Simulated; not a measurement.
A run of the program:

Contents of input.yaml:

```yaml
crystal:
  lattice:
    - [3.822, 0.0, 0.0]
    - [0.0, 3.822, 0.0]
    - [0.0, 0.0, 3.822]
  atoms:
    - { symbol: Rh, position: [0.5, 0.5, 0.0] }
    - { symbol: Rh, position: [0.5, 0.0, 0.5] }
    - { symbol: Rh, position: [0.0, 0.5, 0.5] }
    - { symbol: Ti, position: [0.0, 0.0, 0.0] }
kpoints:
  mp_grid: { grid: [7, 7, 7] }
  band_path:
    path:
      - [0.0, 0.0, 0.0]
      - [0.0, 0.5, 0.0]
      - [0.5, 0.5, 0.0]
      - [0.0, 0.0, 0.0]
      - [0.5, 0.5, 0.5]
      - [0.0, 0.5, 0.0]
    npoints: 8
scf:
  occupations: { method: fermi_dirac, width: 0.05 }
hamiltonian:
  xc: lda
  pseudopotentials: { kind: all_electron, lapw: { basis_error: 0.002 } }
output:
  forces: true
  stress: true
  eigenvalues: true
```

Potentials or basis: all-electron LAPW, scalar-relativistic.

The run is started by

```console
$ dft run input.yaml --threads 2 --pin off --max-ram 8192MiB --backend cpu --events-out ev --progress --plain --runs-dir out
```

Hardware: 2 threads of AMD EPYC 7R43 64-Core Processor (Zen 3), with other jobs on the host.

Task: Estimate the wall time of this run.

Result: It took 21 s on 2 threads of AMD EPYC 7R43 64-Core Processor (Zen 3) (shared host), peak memory 0.45 GiB. Counts: scf iterations 13, plane waves 485, k points 20, bands 56.
